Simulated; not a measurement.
The system is CuO.

```xyz
6
Lattice="4.1609 0.0000 0.0000 0.0000 4.1609 0.0000 0.0000 0.0000 3.8876" Properties=species:S:1:pos:R:3 pbc="T T T"
Cu    2.0805    0.0000    1.9438
Cu    0.0000    2.0805    1.9438
Cu    0.0000    0.0000    0.0000
O     0.0000    0.0000    1.9438
O     2.0805    0.0000    0.0000
O     0.0000    2.0805    0.0000
```

Measurements of this composition are mostly on another form, of space group No. 15.

| Quantity | Value |
| --- | --- |
| Program | unnamed code |
| Task | relaxation of cell and atoms |
| Functional | r2SCAN |
| Dispersion | rVV10 |
| Potentials or basis | built-in PAW |
| Cutoff | 500 eV (not typed: the program's choice for these potentials) |
| k mesh | 7 × 7 × 7 |
| Occupations | fermi-dirac, width 0.05 eV |
| Spin | no spin polarisation |

At the start: volume 11.22 Å³/atom.

How do energy, volume and symmetry change on relaxing?

It ends after 6 steps and the volume is 10.73 Å³/atom (-4.3 %); space group P4/mmm (No. 123, to 0.05 Å).

The path:
| step | energy change (eV) | largest force (eV/Å) | volume (Å³) |
| --- | --- | --- | --- |
| 1 | 0.0000 | 0.0000 | 67.31 |
| 2 | -0.0419 | 0.0000 | 65.94 |
| 3 | -0.0588 | 0.0000 | 64.35 |
| 4 | -0.0589 | 0.0000 | 64.44 |
| 5 | -0.0590 | 0.0000 | 64.40 |
| 6 | -0.0564 | 0.0000 | 64.40 |

Final structure:
```
Cu O
1.0
     4.08908    0.00000    0.00000
     0.00000    4.08908    0.00000
     0.00000    0.00000    3.85139
Cu O
3 3
Direct
  0.50000 0.00000 0.50000
  0.00000 0.50000 0.50000
  0.00000 0.00000 0.00000
  0.00000 0.00000 0.50000
  0.50000 0.00000 0.00000
  0.00000 0.50000 0.00000
```

Caveat: the plane-wave basis is chosen anew once the cell has moved, so the energies of steps on either side of that aren't comparable; an odd number of electrons without spin polarisation forces a metal; a magnetic or distorted state may lie lower; the run has no spin polarisation; the PAW data sets come from PBE, with cores solved anew for the run's functional, which leaves a small shift of forces and pressure.

Run time: the run behind this (6 atoms in its input) took 67 s (wall time) on 2 threads of Arm Neoverse V1, with a peak memory of 0.56 GiB. Launch command: `dft run input.yaml --threads 2 --pin off --max-ram 5632MiB --backend cpu --events-out ev --progress --plain --runs-dir out`. The host was shared, so the time is rough. The program was a development build.
